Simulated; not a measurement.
Runs of the unnamed code on YS. Symmetry: Fm-3m, No. 225, cubic system. The conventional cell has a = 5.487 Å, b = 5.487 Å, c = 5.487 Å, α = 90.00°, β = 90.00°, γ = 90.00°. Y (site symmetry m-3m) has 6 S at 2.74 Å as nearest neighbours. S (site symmetry m-3m) is surrounded by 6 Y at 2.74 Å.

| task | level | cell | cutoff (eV) | smearing | basis error allowed | gap on the mesh (eV) | pressure (GPa) |
| --- | --- | --- | --- | --- | --- | --- | --- |
| band structure | LDA | as given | 191 | fermi-dirac 0.05 eV | 0.001 eV/atom | - | -3.8 |
| relaxation of cell and atoms | BLYP+D3(BJ) | relaxed from: the cell as VASP's run set it | - | tetrahedron | 0.001 eV/atom | none | 0.0 |
| relaxation of the atoms | PBEsol | atoms relaxed from: atoms moved at random, drawn with an rms of 0.05 Å | - | fermi-dirac 0.1 eV | 0.001 eV/atom | - | -1.4 |
| band structure | r2SCAN | as given | 192 | fermi-dirac 0.05 eV | 0.001 eV/atom | - | (a) |
| single point | PBEsol | as given | 192 | fermi-dirac 0.05 eV | 0.001 eV/atom | none | -1.4 |

Alike in all rows: potentials or basis all-electron LAPW, scalar-relativistic; no spin polarisation; k mesh 8 × 8 × 8.

Question: Estimate the missing entries.

Answer: (a) 2.3.

Caveats: pairwise dispersion overbinds metals, which lowers pressure and volume (some runs).

A k mesh can miss the band edges, and the runs leave out spin-orbit coupling on Y.

A gap of «none» marks a metal or a gap under the smearing width.

Not every run made on this cell is shown here.

Wall time of the runs with 2 atoms in the input: PBEsol single point, 8.5 s; LDA band structure, 8.5 s; r2SCAN band structure, 11 s; BLYP+D3(BJ) cell relaxation, 17 s; PBEsol relaxation, 3.2 min. They ran on one thread of various AMD EPYC and Arm Neoverse processors. The times give a sense of scale, and aren't a controlled comparison. The hosts were shared with other jobs. The unnamed code was a development build.
